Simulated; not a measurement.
Runs of the program on CaS (Oldhamite). The structure is cubic, space group Fm-3m (No. 225). Conventional cell: a = 5.686 Å, b = 5.686 Å, c = 5.686 Å, α = 90.00°, β = 90.00°, γ = 90.00°. Ca (site symmetry m-3m) is surrounded by 6 S at 2.84 Å. S (site symmetry m-3m) is surrounded by 6 Ca at 2.84 Å.

```tsv
screening (1/Å)	gap on the mesh (eV)	pressure (GPa)
0.1	3.72	0.4
0.4	3.02	0.6
0.3	(b)	0.5
0.2	3.42	0.5
0.15	(a)	0.4
```

Alike in all rows: task single point; level HSE06 form with a typed share of exact exchange; potentials or basis built-in PAW; no spin polarisation; cell as given; k mesh 4 × 4 × 4; cutoff (eV) 420; smearing fermi-dirac 0.05 eV; the mesh is coarse, so values aren't converged.

Estimate the missing entries.

(a) 3.56; (b) 3.19.

Caveats: all runs use coarse meshes; the PAW data sets come from PBE, with cores solved anew for the run's functional, which leaves a small shift of forces and pressure; the thresholds are loose for stress.

A k mesh can miss the band edges.

Run times: 5 timed runs behind this (inputs of 2 atoms) needed 4.2 to 4.3 s of wall time each (median 4.3 s), on 2 threads of Arm Neoverse V2. The hosts were shared with other jobs. The program was a development build.
